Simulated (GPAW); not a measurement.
Crystal: ScF3.

```
CELL_PARAMETERS angstrom
4.01245 0.00000 0.00000
0.00000 4.01245 0.00000
0.00000 0.00000 4.01245
ATOMIC_POSITIONS crystal
Sc 0.00000 0.00000 0.00000
F 0.00000 0.00000 0.50000
F 0.50000 0.00000 0.00000
F 0.00000 0.50000 0.00000
```

Base run:

```yaml
Program: GPAW 26.7.0
Functional: LDA
Potentials_or_basis: the program's PAW data sets (release 1.2.1) made for this functional, newer versions
Cutoff: 800 eV
Basis: pw
k_mesh: 6 × 6 × 6
Occupations: fermi-dirac, width 0.05 eV
Spin: no spin polarisation
```

Its results: band gap on the k mesh 6.20 eV, indirect (least direct gap 6.74 eV); pressure -3.8 GPa.

**Question.** The run is repeated on the same cell with these changes: potentials or basis from the program's PAW data sets (release 1.2.1) made for this functional, newer versions to PAW data sets generated in the run's folder for this functional; band points from 100 to 60. What comes out?

**Answer.** Band gap on the k mesh 6.20 eV, indirect (least direct gap 6.74 eV); pressure -4.8 GPa.

Not every run made on this cell is shown here.

Run times: of two timed runs behind this (LDA band structure; inputs of 4 atoms), the shorter took 2.1 min of wall time and the longer 2.8 min, on one thread of Arm Neoverse V1. The hosts were shared with other jobs, which can slow a run.
